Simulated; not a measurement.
input.yaml

```yaml
crystal:
  lattice:
    - [2.9836117239, 0.0, 0.0]
    - [0.0, 1.3751906258, 3.6199017176]
    - [0.0, -1.3751906258, 3.6199017176]
  atoms:
    - { symbol: Mg, position: [0.5, 0.0271894923, 0.0271894923] }
    - { symbol: F, position: [0.0, 0.5782578598, 0.5782578598] }
    - { symbol: F, position: [0.5, 0.2695521479, 0.2695521479] }
basis:
  ecutwfc: 500
kpoints:
  mp_grid: { grid: [8, 8, 8] }
hamiltonian:
  xc: r2scan
scf:
  occupations: { method: gaussian, width: 0.02 }
output:
  forces: true
  stress: true
  eigenvalues: true
```

Command:
```bash
dft run input.yaml --threads 1 --pin off --max-ram 1331MiB --backend cpu --events-out ev --progress --plain --runs-dir out
```

All numbers below come from DFT r2SCAN, scalar-relativistic, plane waves, PAW.

Part of what the program printed, abridged (iterations and final results):

```
SCF iter   1: F=—  HF=-3550.083963 eV  |F-HF|=—  |Δ(HF+E_count)|=         —  Δρ=1.08e-2  dr2=2.60e-2  dr2_τ=8.34e-2  ethr=1.77e-3  ⟨swp⟩=6.5  Hψ=9040  notcnv=0
SCF iter   2: F=—  HF=-3550.148195 eV  |F-HF|=—  |Δ(HF+E_count)|=   6.42e-2  Δρ=5.47e-3  dr2=2.48e-3  dr2_τ=7.53e-4  ethr=1.09e-4  ⟨swp⟩=3.0  Hψ=4186  notcnv=0
SCF iter   3: F=—  HF=-3550.148077 eV  |F-HF|=—  |Δ(HF+E_count)|=   1.18e-4  Δρ=1.81e-3  dr2=5.30e-4  dr2_τ=8.01e-5  ethr=1.03e-5  ⟨swp⟩=2.0  Hψ=2836  notcnv=0
SCF iter   4: F=—  HF=-3550.148002 eV  |F-HF|=—  |Δ(HF+E_count)|=   7.50e-5  Δρ=4.99e-4  dr2=3.74e-5  dr2_τ=5.42e-6  ethr=2.21e-6  ⟨swp⟩=2.4  Hψ=2769  notcnv=0
SCF iter   5: F=—  HF=-3550.147996 eV  |F-HF|=—  |Δ(HF+E_count)|=   6.61e-6  Δρ=1.53e-4  dr2=3.12e-6  dr2_τ=4.83e-7  ethr=1.56e-7  ⟨swp⟩=2.0  Hψ=2484  notcnv=0
SCF iter   6: F=-3550.147995 eV  HF=-3550.147995 eV  |F-HF|=6.05e-8  |Δ(HF+E_count)|=   6.49e-7  Δρ=2.56e-5  dr2=6.77e-8  dr2_τ=1.91e-8  ethr=4.17e-10  ⟨swp⟩=3.6  Hψ=7293  notcnv=0
SCF 1 converged in 6 iterations: F = -3550.147995 eV  dr2 = 6.77e-8
SCF converged after 6 iterations
Free energy (F): -3550.147995 eV
Harris-Foulkes:  -3550.147995 eV  (|F-HF|=6.05e-8)
Internal energy: -3550.147995 eV  (E = F + TS)
E sigma→0 (E₀):  -3550.147995 eV
Fermi energy:    7.079539 eV
--- Per-component energies (eV) ---
  E_band       = -413.105921
  E_kinetic    = 498.064568
  E_local      = -2532.963631  (includes V_loc(G=0)·N_el)
  E_nonlocal   = 241.212843
  E_hartree    = 909.358267
  E_xc         = -188.140719
  E_vxc        = -275.323527  (∫ρ·V_xc dr)
  E_paw        = -702.873821  (= ΣΔE_a)
  E_vpaw       = -182.582895  (= ΣTr[D̂ρ^β])
  E_aug_tail   = 0.002235  (compensation charges beyond the density's cutoff)
  E_vtau       = 19.772222  (kinetic-family band-sum trace: ∫τ·v_τ [+ j·A + Jᵃ·Aᵃ] dr)
  E_ewald      = -1774.718745
  E_core_change = -0.088991  (= ΣΔE_core)
  E_smearing   =  0.000000  (= −TS)
--- Forces (eV/Å), atoms counted from 1 ---
  atom   1  Mg     0.00000000     0.00000000    -2.28981582
  atom   2  F      0.00000000     0.00000000    -1.91689159
  atom   3  F      0.00000000     0.00000000     4.20656844
--- Stress (GPa, compression-positive) ---
       10.437589       0.000000       0.000000
        0.000000      10.219080       0.000000
        0.000000       0.000000       5.980846
  P = ⅓ Tr σ = 8.8792 GPa (88.792 kbar)
--- Band table (eV; the first three rows and the last of 105) ---
  k-point 0: bands = ["-70.9834", "-36.1008", "-36.0979", "-36.0458", "-19.4074", "-17.1496", "0.0449", "0.4741", "1.2789", "2.7311", "3.5144", "3.6763", "10.4726", "17.0087", "20.3357", "22.8919"]
  k-point 1: bands = ["-70.9824", "-36.1118", "-36.0991", "-36.0451", "-19.3243", "-17.1446", "0.1132", "0.5228", "0.8882", "2.6352", "3.2630", "3.6521", "11.0992", "17.0666", "20.6324", "22.6820"]
  k-point 2: bands = ["-70.9798", "-36.1452", "-36.0950", "-36.0434", "-19.1143", "-17.1378", "-0.1204", "0.4308", "0.6449", "2.1354", "3.0823", "3.5904", "12.4866", "16.9061", "20.7818", "22.7953"]
  k-point 104: bands = ["-70.9807", "-36.1510", "-36.0933", "-36.0524", "-18.8908", "-17.2552", "-1.6951", "-0.1107", "1.3425", "2.5157", "3.5163", "3.6286", "14.8185", "15.8708", "19.8141", "20.2713"]
```

The calculation finished and met its thresholds.

The r2SCAN single point behind this (3 atoms in its input) took 17 s of wall time on one thread (processor not recorded). The program was a development build.
